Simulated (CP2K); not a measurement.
Crystal: MnO2.

```
Mn O
1.0
     2.85658    0.00000    0.00000
    -1.42829    2.47387    0.00000
     0.00000    0.00000    4.60137
Mn O
1 2
Direct
  0.00000 0.00000 0.50000
  0.33333 0.66667 0.70629
  0.66667 0.33333 0.29371
```

Measurements of this composition are mostly on another form, of space group No. 136.

| Quantity | Value |
| --- | --- |
| Program | CP2K 2026.2 |
| Task | single point |
| Functional | PBEsol |
| Potentials or basis | GTH_POTENTIALS Mn GTH-PBE-q15; POTENTIAL_UZH O GTH-PBE-q6; TZVP-MOLOPT-SR-GTH, TZVP-MOLOPT-PBE-GTH basis |
| Density cutoff | 8163 eV |
| k mesh | 11 × 11 × 6 |
| Occupations | fermi-dirac, width 0.05 eV |
| Spin | collinear spin, ferromagnetic start |
| Starting moments | [4.0, 0.0, 0.0] μB |

On this cell: pressure -0.8 GPa; largest force 0.058 eV/Å; net moment 3.00 μB per cell; site moments Mn +3.01; O -0.00 μB.

The same run follows on a disturbed copy (atoms moved at random, drawn with an rms of 0.05 Å):

```xyz
3
Lattice="2.8566 0.0000 0.0000 -1.4283 2.4739 0.0000 0.0000 0.0000 4.6014" Properties=species:S:1:pos:R:3 pbc="T T T"
Mn   -0.0609   -0.0342    2.3241
O     0.0351    1.6519    3.2414
O     1.4821    0.8282    1.4159
```

Task: What changes?

Result: The energy moves by +43.1 meV/atom; pressure 6.6 GPa; largest force 1.825 eV/Å; net moment 3.00 μB per cell; site moments Mn +2.98; O +0.01 μB.

Forces in eV/Å, atoms in the order of the input:
```
Mn   1.727  0.562  0.179
O   -0.776 -0.401  0.905
O   -0.912 -0.175 -1.052
```

Stress tensor (GPa, compression positive):
```
 6.42 -0.02  0.64
-0.02  5.17 -1.07
 0.64 -1.07  8.27
```

Caveats: the potentials were made for another functional, which shifts forces and pressure; the basis of atomic orbitals isn't converged, which shifts pressures, moduli and gaps; a cell with one magnetic atom can't hold antiferromagnetic order, which such compounds often take.

Cost: of two timed runs behind this (PBEsol single point; inputs of 3 atoms), the shorter took 6.8 min of wall time and the longer 12 min, on one thread of Arm Neoverse V2. Launch command: `OMP_NUM_THREADS=1 cp2k.psmp -i mno2_scf.inp -o mno2_scf.out`. The hosts were shared with other jobs.
